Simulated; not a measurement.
A plane-wave DFT run (scalar-relativistic PAW potentials unless the input names others): input and command.

```yaml
crystal:
  lattice:
    - [0.0, 2.29241455, 2.29241455]
    - [2.29241455, 0.0, 2.29241455]
    - [2.29241455, 2.29241455, 0.0]
  atoms:
    - { symbol: K, position: [0.0, 0.0, 0.0] }
    - { symbol: Br, position: [0.5, 0.5, 0.5] }
basis:
  ecutwfc: 420
kpoints:
  mp_grid: { grid: [6, 6, 6] }
hamiltonian:
  xc: pbesol
scf:
  occupations: { method: fixed }
  max_iter: 80
output:
  forces: true
  eigenvalues: true
  stress: true
```

```bash
dft run input.yaml --threads 1 --pin off --max-ram 1228MiB --backend cpu --events-out ev --progress --plain --runs-dir out
```

Abridged log:
```
Basis set: ecut = 420 eV, 459 PW (Γ), exchange–correlation on 48×48×48 points (8 copies of the dense FFT grid, shifted against one another)
Bands: 12, of which v1, the nominal top of the filled ones, is band 8 counted from 1 (7 counted from 0)
Symmetry: 48 space group operations
k-points: 16 of 216
SCF iter   1: F=—  HF=-4244.809229 eV  |F-HF|=—  |Δ(HF+E_count)|=         —  Δρ=2.79e-2  dr2=2.70e-1  ethr=1.77e-3  ⟨swp⟩=5.3  Hψ=1189  notcnv=0  defer=24
SCF iter   2: F=—  HF=-4244.694018 eV  |F-HF|=—  |Δ(HF+E_count)|=   1.15e-1  Δρ=4.67e-3  dr2=2.43e-3  ethr=1.68e-3  ⟨swp⟩=2.5  Hψ=432  notcnv=0  defer=20
SCF iter   3: F=—  HF=-4244.690771 eV  |F-HF|=—  |Δ(HF+E_count)|=   3.25e-3  Δρ=1.82e-3  dr2=4.86e-4  ethr=1.52e-5  ⟨swp⟩=2.6  Hψ=369  notcnv=0  defer=27
SCF iter   4: F=—  HF=-4244.690036 eV  |F-HF|=—  |Δ(HF+E_count)|=   7.35e-4  Δρ=1.30e-4  dr2=1.52e-6  ethr=3.04e-6  ⟨swp⟩=2.0  Hψ=341  notcnv=0  defer=27
SCF iter   5: F=—  HF=-4244.690032 eV  |F-HF|=—  |Δ(HF+E_count)|=   3.73e-6  Δρ=2.62e-5  dr2=1.22e-7  ethr=9.48e-9  ⟨swp⟩=3.0  Hψ=369  notcnv=0  defer=17
SCF iter   6: F=-4244.690032 eV  HF=-4244.690032 eV  |F-HF|=7.46e-11  |Δ(HF+E_count)|=   5.88e-8  Δρ=2.95e-6  dr2=5.99e-10  ethr=6.25e-10  ⟨swp⟩=8.1  Hψ=1207  notcnv=0
WARN: a fill by count may have filled part of one level: at k-index 12 the highest filled band, 16.613799 eV, and the lowest empty band, 16.613799 eV, stand 2.913e-13 eV apart, within the solve's uncertainty, 3.162e-4 eV. If they are one level, whatever splits it, however little, can move the result. A smearing (`scf.occupations.method` with a `width`) well over the split that the run's distortions make, where the deck can take one, can fill the level evenly. On an open shell (a free atom, a radical) an even fill, a smearing's or one that the run's symmetry operations hold, can lie tenths of a ...
SCF 1 converged in 6 iterations: F = -4244.690032 eV  dr2 = 5.99e-10
SCF converged after 6 iterations
Free energy (F): -4244.690032 eV
Harris-Foulkes:  -4244.690032 eV  (|F-HF|=7.46e-11)
Internal energy: -4244.690032 eV  (E = F + TS)
E sigma→0 (E₀):  -4244.690032 eV
Fermi energy:    16.613799 eV
--- Forces (eV/Å), atoms counted from 1 ---
  atom   1  K      0.00000000     0.00000000     0.00000000
  atom   2  Br     0.00000000     0.00000000     0.00000000
--- Stress (GPa, compression-positive) ---
      206.019601       0.000000       0.000000
        0.000000     206.019601       0.000000
        0.000000       0.000000     206.019601
  P = ⅓ Tr σ = 206.0196 GPa (2060.196 kbar)
```

The run was meant for a cell not far from equilibrium. What is wrong with this input?

The fault is a lattice far too small (lattice vectors times 0.700). Setting it back cures it. The run converged all the same, with an energy at zero smearing 5.6 eV/atom above the reference's, pressure 206.02 GPa, largest force 0.000 eV/Å, no gap on the mesh, so convergence alone doesn't show that an input is right. A reference run of the cell with lattice vectors 0.0000 3.2749 3.2749; 3.2749 0.0000 3.2749; 3.2749 3.2749 0.0000 Å and the atoms in their places converged, and the end of its own relaxation has pressure 0.00 GPa, largest force 0.000 eV/Å, gap on the mesh 4.34 eV.

Run times: 4 timed runs behind this took 0.78 to 8 s of wall time each, on 1 to 2 threads of Arm Neoverse V1 (where recorded). For example: PBEsol cell relaxation, 2.6 s on one thread. Some hosts were shared with other jobs. The program was a development build.
